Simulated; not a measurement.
A relaxed cell of MgO2 is given with its symmetry left out. The cell was found from a structure generator's guess, not taken from experiment.

Computed with DFT PBE, scalar-relativistic, plane waves, PAW. Cutoff 420 eV, Γ-centred mesh, Gaussian smearing, no spin polarisation.

```cif
data_structure
_symmetry_space_group_name_H-M 'P 1'
_symmetry_Int_Tables_number 1
_cell_length_a 4.0572
_cell_length_b 4.0572
_cell_length_c 4.9547
_cell_angle_alpha 90.000
_cell_angle_beta 90.000
_cell_angle_gamma 90.000
_cell_volume 81.56
loop_
_atom_site_label
_atom_site_type_symbol
_atom_site_fract_x
_atom_site_fract_y
_atom_site_fract_z
_atom_site_occupancy
Mg1 Mg 0.50000 0.00000 0.44766 1
Mg2 Mg 0.00000 0.50000 0.55234 1
O1 O 0.00000 0.00000 0.34255 1
O2 O 0.50000 0.50000 0.34255 1
O3 O 0.50000 0.50000 0.65745 1
O4 O 0.00000 0.00000 0.65745 1
```

Energies over the elements count from the elements' standard structures at the same level (O₂ as a molecule), with no fitted energy shifts.

(1) Find its symmetry and describe it.

(2) What is its formation energy per atom?

(3) Is it a metal?

Results:

(1) P4/nmm (No. 129). Conventional cell: a = 4.057 Å, c = 4.955 Å. Mg is surrounded by 4 O at 2.09 Å and 4 O at 2.28 Å; O is surrounded by 1 O at 1.56 Å, 2 Mg at 2.09 Å and 2 Mg at 2.28 Å.

(2) −1.350 eV/atom.

(3) No, the gap on the 8×8×6 mesh is 1.78 eV.

The last run used an 8×8×6 mesh (in the run's order of axes) for its 6-atom cell and Gaussian smearing of 0.02 eV. Weakly bound directions are ill-defined at this level, which has no dispersion term. Kohn–Sham gaps at this level usually fall short of measured ones. Symmetry constrained the relaxation, so the result can be a saddle point. Another cell of MgO2 relaxed alike, in Pa-3 (a Materials Project cell), lies 0.33 eV/atom lower, so this cell isn't the stable form at this level.

Wall times, where recorded: PBE single point (2 runs, 6 atoms), 8.7 to 41 s each; PBE cell relaxation (3 runs, 6 to 12 atoms), 67 s to 4.8 min each. They ran on one thread of Intel Xeon at 2.5 GHz (Skylake/Cascade Lake). Launch command: `dft run input.yaml --threads 1 --pin off --max-ram 2560MiB --backend cpu --events-out ev --progress --plain --runs-dir out`. This isn't a like-for-like benchmark. The hosts were shared, so the times are rough. The program was a development build.
